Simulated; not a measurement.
## BaMg2As2 (P-3m1) under strain

BaMg2As2 (P-3m1) from a database of computed structures, relaxed with r2SCAN. Space group P-3m1 (No. 164), trigonal; a = 4.486 Å, c = 7.756 Å in the conventional setting, 27.03 Å³ an atom. Ba has 6 As at 3.35 Å; Mg has 4 As at 2.70–2.71 Å; As has 4 Mg at 2.70–2.71 Å and 3 Ba at 3.35 Å.

The axes x, y and z are those of this cell:
```xyz
5
Lattice="4.4858 0.0000 0.0000 -2.2429 3.8848 0.0000 0.0000 0.0000 7.7563" Properties=species:S:1:pos:R:3 pbc="T T T"
Ba    0.0000    0.0000    0.0000
Mg    2.2429    1.2949    2.9273
Mg    0.0000    2.5899    4.8290
As    2.2429    1.2949    5.6288
As    0.0000    2.5899    2.1275
```

Unstrained: With PBE the valence top lies at Γ and the conduction bottom at M, 1.093 eV higher; the smallest vertical gap, at Γ, is 1.444 eV. With r2SCAN the valence top lies at Γ and the conduction bottom at M, 1.443 eV higher; the smallest vertical gap, at Γ, is 2.026 eV. With HSE06 the valence top lies at Γ and the conduction bottom at M, 1.669 eV higher; the smallest vertical gap, at Γ, is 2.159 eV. Meshes: PBE 6×6×4, r2SCAN 6×6×4, HSE06 6×6×2. Strains are changes of length per length. After each strain the atoms were relaxed again with r2SCAN in this cell and within any symmetry left, so distortions that break it or need a larger cell weren't tested; points keep the names that they have in the unstrained zone. Calculated for a static, non-magnetic cell.

Changes of the least gap in eV (an overlap counts as a negative gap):
```tsv
strain	volume change (%)	space group	PBE	r2SCAN	HSE06	energy rise, r2SCAN (meV/atom)
uniaxial -3.88 % along x	-3.9	C2/m	-0.219	-0.225	-0.222	12.7
biaxial -4.81 % in x and y, z held	-9.4	P-3m1	-0.173	-0.178	-0.168	53.1
isotropic +4.36 % on every length	+13.7	P-3m1	-0.186	+0.024	-0.117	62.2
```

Uniaxial -3.88 % along x, other directions held. HSE06: the gap goes from 1.669 to 1.447 eV (-0.222 eV); with r2SCAN the top three valence levels at Γ, grouped 2+1 from the top over 60 meV, become 1+1+1 over 263 meV. Stress change with r2SCAN, compression positive: xx +4.04, yy +1.16, zz +1.16, yz -0.36 GPa.

Biaxial -4.81 % in x and y, z held. HSE06: the gap goes from 1.669 to 1.501 eV (-0.168 eV); with r2SCAN the top three valence levels at Γ, grouped 2+1 from the top over 60 meV, become 2+1 over 261 meV. Stress change with r2SCAN, compression positive: xx +7.33, yy +7.33, zz +3.20 GPa.

Isotropic +4.36 % on every length. HSE06: the gap goes from 1.669 to 1.552 eV (-0.117 eV); it turns from indirect (Γ → M) to direct (Γ); with r2SCAN the top three valence levels at Γ, grouped 2+1 from the top over 60 meV, become 2+1 over 124 meV. Stress change with r2SCAN, compression positive: xx -4.75, yy -4.75, zz -4.91 GPa.

The runs are scalar-relativistic, without spin-orbit coupling.

The meshes of the hybrids are coarse, so their gaps aren't converged to the digits shown.

The splittings at Γ are without spin-orbit coupling, which is tenths of an eV in such compounds, regroups them and changes the shifts of the gap.

Wall-clock times with 5 atoms in the input: PBE single point (4 runs), 2 to 3.8 s each; r2SCAN single point (4 runs), 4.6 to 8.6 s each; HSE06 single point (4 runs), 68 to 86 s each. They ran on 4 threads of Arm Neoverse V2. Launch command: `dft run input.yaml --threads 4 --pin off --max-ram 4608MiB --backend cpu --events-out ev --progress --plain --runs-dir out`. This isn't a like-for-like benchmark. The hosts were shared with other jobs. The program was a development build.
